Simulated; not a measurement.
# How much do the gradients of Bi₂MoO₆ depend on the method?

Cell: a Materials Project structure (computed, not necessarily an observed phase).

Space group Cmce (No. 64); a = 5.4466, b = 16.8993, c = 5.4640 Å.

```
site  Wyckoff  site symmetry       x       y       z
  Bi       8f            m..  0.5000  0.3266  0.5247
  Mo       4a          2/m..  0.0000  0.0000  0.0000
  O7       8f            m..  0.5000  0.6097  0.0809
  O9       8e            .2.  0.7500  0.7511  0.2500
 O10       8e            .2.  0.7500  0.9798  0.2500
```

One atom of each set is listed; the run and its k-mesh use a cell of 18 atoms with edges of 8.88, 8.88, 5.46 Å.

First run. Method: Kohn–Sham DFT, PBE, plane waves and PAW, scalar-relativistic, 420 eV cutoff, Γ-centred 5×5×5 k-points, Fermi–Dirac smearing 0.02 eV.

```json
{"site": "Bi", "V_zz (10²¹ V/m²)": "-24.1", "η": "0.37"}
{"site": "Mo", "V_zz (10²¹ V/m²)": "-13.27", "η": "0.17"}
{"site": "O7", "V_zz (10²¹ V/m²)": "-2.65", "η": "0.24"}
{"site": "O9", "V_zz (10²¹ V/m²)": "-2.54", "η": "0.39"}
{"site": "O10", "V_zz (10²¹ V/m²)": "-3.37", "η": "0.99"}
```

Second run. The same atoms and settings, except that the gradients are read without the response of the frozen cores to their surroundings (frozen_core: stored), which the first run includes.

Task: What does the second run give?

Result: 

```
site    V_zz     η  change of V_zz
  Bi   -23.4  0.33           +0.63
  Mo  -12.85  0.18           +0.42
  O7   -2.69  0.25           -0.04
  O9   -2.60  0.40           -0.06
 O10    3.48  0.99               –
```

The largest change of V_zz along a kept axis is on Bi, from -24.1 to -23.4. In per cent, |V_zz| changes by -3 on Bi, -3 on Mo, +2 on O (all sites that start above 0.5, bar those whose gradient vanishes or changes sign or whose main axis turns by over 40°). On O10 the largest principal value lies along another axis in the second run, so the two V_zz can't be compared directly.

The largest force is 0.6 eV/Å, so the atoms aren't at the calculated equilibrium and relaxing them would move these values. Spin–orbit coupling is left out, which by the program's warning shifts gradients at and beside heavy atoms such as Bi by some per cent, and by up to a factor of two. With a gap of 0.3 eV on this mesh, the gradients can still move by some per cent as the k-mesh gets denser.

Timing: of two timed runs behind this (inputs of 18 atoms), the shorter took 67 s of wall time and the longer 71 s, on one thread of Arm Neoverse V1. Launch command: `dft run input.yaml --threads 1 --pin off --max-ram 2560MiB --backend cpu --events-out ev --progress --plain --runs-dir out`. The hosts were shared, so the times are rough. The program was a development build.
